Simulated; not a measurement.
## YSb as a strained film

Theory: DFT PBEsol, scalar-relativistic, plane waves, PAW. Settings: 420 eV cutoff, 12×12×10 k-mesh, Gaussian smearing of 0.10 eV, no spin polarisation.

The relaxed crystal:

```
CELL_PARAMETERS angstrom
3.05851 3.05851 0.00000
-3.05851 3.05851 0.00000
0.00000 0.00000 6.11703
ATOMIC_POSITIONS crystal
Y 0.50000 0.50000 0.00000
Y 0.00000 0.00000 0.50000
Sb 0.00000 0.00000 0.00000
Sb 0.50000 0.50000 0.50000
```

The a-b plane is strained alike in both directions, as on a substrate, while c and the atoms relax within the symmetry that the strain leaves. Stress is positive in compression; energies are free energies at the smearing used, per atom. In a metal the modulus and the response of c depend on the k mesh and the smearing, and in simple metals such as Al they can be off by tens of per cent.

```csv
strain (%),c (Å),σ in plane (GPa),ΔE (meV/atom)
-6.0,6.1940,15.35,140.53
-4.0,6.1693,9.00,57.90
-2.0,6.1431,3.97,13.42
+0.0,6.1170,-0.01,0.00
+2.0,6.0911,-3.11,11.75
+4.0,6.0662,-5.48,43.57
+6.0,6.0429,-7.27,91.24
```

**Question.** Get the biaxial modulus twice, from the stresses and from the energies of the innermost pair.

**Answer.** From stress: M = −Δσ/Δε = (3.97 − (-3.11)) / 0.040 = 177 GPa. Two in-plane directions each store σε/2, so the energy density is Mε²: M = (mean ΔE)/(V ε²) = 12.58 meV / (28.611 Å³ × 0.020²) × 0.16022 GPa Å³/meV = 176 GPa. The two agree.

**Question.** How well does Mε², with M from the stresses, predict the outermost points?

**Answer.** 113.7 meV predicted against 140.5 computed at -6.0 %; 113.7 meV predicted against 91.2 computed at +6.0 %. Compression costs more than stretching, the usual sign of bonds that stiffen as they shorten.

**Question.** How does c respond, and up to what thickness can a film with 1 % or 2 % misfit stay coherent on a thick substrate?

**Answer.** c answers with ε_c = −0.21 ε. In an isotropic solid that ratio is 2ν/(1 − ν), so ν = r/(2 + r) = 0.10. A film of thickness h stores Mε²h per area, 17.7 mJ/m² per nm at 1 %. The Matthews–Blakeslee balance for pure edge misfit dislocations, h = b/(8πf(1 + ν)) × (ln(h/b) + 1), with b taken as the in-plane vector a = 4.33 Å, solved by iteration, gives 5.6 nm at f = 1 % and 2.0 nm at 2 %. This is an isotropic estimate in which the moduli cancel; the real Burgers vector, glide system, anisotropy and slow kinetics can shift it by a factor of a few, mostly upward.

Wall times with 4 atoms in the input, where recorded: PBEsol single point, 15 s on one thread of Intel Xeon 6975P-C (Granite Rapids); PBEsol cell relaxation (6 runs), 2.8 to 3.3 min each on one thread of Arm Neoverse V2. Launch command: `dft run input.yaml --threads 1 --pin off --max-ram 2560MiB --backend cpu --events-out ev --progress --plain --runs-dir out`. Each time covers all that its run computed. The hosts were shared with other jobs. The program was a development build.
